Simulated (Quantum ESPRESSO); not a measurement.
The system is PbI2.

```
CELL_PARAMETERS angstrom
4.55500 0.00000 0.00000
-2.27750 3.94475 0.00000
0.00000 0.00000 6.97700
ATOMIC_POSITIONS crystal
Pb 0.00000 0.00000 0.00000
I 0.66667 0.33333 0.73500
I 0.33333 0.66667 0.26500
```

Base run:

| Item | Value |
| --- | --- |
| Program | Quantum ESPRESSO 7.5 |
| Functional | PBE |
| Potentials or basis | PseudoDojo 0.4.1 SR PBE standard |
| Cutoff | 952 eV |
| Density cutoff | 3810 eV |
| k mesh | 8 × 8 × 4, shifted |
| Occupations | fermi-dirac, width 0.05 eV |
| Spin | no spin polarisation |

Its results: pressure 1.8 GPa.

Question: The run is repeated on the same cell with these changes: k mesh from 8 × 8 × 4, shifted to 2 × 2 × 2, shifted. What comes out?

Answer: Pressure 2.4 GPa.

Caveats: some runs use coarse meshes; this functional lacks dispersion, which binds the layers, so the pressure and a relaxed spacing across them are unreliable.

Of two timed runs behind this (inputs of 3 atoms), the shorter needed 68 s of wall time and the longer 16 min, on one thread of Arm Neoverse V2. The hosts were shared with other jobs, which can slow a run.
